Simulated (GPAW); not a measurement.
Crystal: Fe.

```xyz
1
Lattice="-1.4430 1.4430 1.4430 1.4430 -1.4430 1.4430 1.4430 1.4430 -1.4430" Properties=species:S:1:pos:R:3 pbc="T T T"
Fe    0.0000    0.0000    0.0000
```

| Item | Value |
| --- | --- |
| Program | GPAW 26.7.0 |
| Task | relaxation of cell and atoms |
| Functional | PBEsol |
| Dispersion | D3(BJ) |
| Potentials or basis | PAW data sets generated in the run's folder for this functional |
| Cutoff | 600 eV |
| Basis | pw |
| k mesh | 13 × 13 × 13 |
| Occupations | fermi-dirac, width 0.05 eV |
| Spin | collinear spin, ferromagnetic start |
| Starting moments | [3.0] μB |

At the start: pressure -20.1 GPa; volume 12.02 Å³/atom.

Where does the relaxation end?

Over 4 steps the energy falls by 95.3 meV/atom and the volume is 10.71 Å³/atom (-10.9 %); space group Im-3m (No. 229, to 0.05 Å); moment 2.04 μB per cell.

The path:
| step | energy change (eV) | largest force (eV/Å) | pressure (GPa) | volume (Å³) |
| --- | --- | --- | --- | --- |
| 1 | 0.0000 | 0.0000 | -20.15 | 12.02 |
| 2 | -0.0755 | 0.0000 | -10.93 | 11.26 |
| 3 | -0.0934 | 0.0000 | 3.80 | 10.53 |
| 4 | -0.0953 | 0.0000 | -0.28 | 10.71 |

Final structure:
```
Fe
1.0
    -1.38858    1.38858    1.38858
     1.38858   -1.38858    1.38858
     1.38858    1.38858   -1.38858
Fe
1
Direct
  0.00000 0.00000 0.00000
```

Caveat: each step starts from the last one's moments, so a moment once lost doesn't come back; the real-space grid changes only in steps as the cell moves; pairwise dispersion overbinds metals, which lowers pressure and volume.

Cost: the PBEsol+D3(BJ) cell relaxation behind this took 78 s on one thread of Arm Neoverse V1. The host was shared with other jobs, which can slow a run.
